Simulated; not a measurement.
**NiSe (Sederholmite) under changes of volume**

One of the cells (15.545 Å³/atom); the others are scaled copies at fixed shape and fractional positions:

```
Se Ni
1.0
     3.66130    0.00000    0.00000
    -1.83065    3.17078    0.00000
     0.00000    0.00000    5.35620
Se Ni
2 2
Direct
  0.66667 0.33333 0.75000
  0.33333 0.66667 0.25000
  0.00000 0.00000 0.50000
  0.00000 0.00000 0.00000
```

```yaml
Program: an electronic-structure code
Functional: RPBE
Potentials_or_basis: built-in PAW
Cutoff: "420 eV (not typed: the program's choice for these potentials)"
k_mesh: 8 × 8 × 5
Occupations: fermi-dirac, width 0.05 eV
Spin: collinear spin, ferromagnetic start
Starting_moments: "[0.0, 0.0, 1.0, 1.0] μB"
```

```tsv
volume (Å³/atom)	energy over the lowest point (meV/atom)	pressure (GPa)
14.613	45.42	11.7
14.923	25.87	8.5
15.234	?	?
15.545	3.76	3.1
15.856	0.00	0.8
16.167	0.41	-1.2
16.478	4.54	-3.0
```

Task: What does the run at 15.234 Å³/atom give?

Result: Energy over the lowest point 12.19 meV/atom; pressure 5.6 GPa.

Worked out: A Birch-Murnaghan fit of order 3 (a polynomial in V^(-2/3)) to the other rows has its minimum at 15.98 Å³/atom with B0 = V·E''(V) = 105 GPa and B' = 5.0 at fixed shape and positions, which overstates the stiffness. It gives 12.18 meV/atom at 15.234 Å³/atom, against the run's 12.19, and -dE/dV = 5.6 GPa, against 5.6.

Energies are extrapolated to zero smearing.

Caveats: the PAW data sets come from PBE, with cores solved anew for the run's functional, which leaves a small shift of forces and pressure; the starting moments weren't kept.

Time and hardware: 7 timed runs behind this (RPBE single point; inputs of 4 atoms) needed 14 to 19 s of wall time each (median 15 s), on 2 threads of Intel Xeon at 2.5 GHz (Skylake/Cascade Lake). Launch command: `dft run input.yaml --threads 2 --pin off --max-ram 5120MiB --backend cpu --events-out ev --progress --plain --runs-dir out`. The hosts were shared, so the times are rough. The program was a development build.
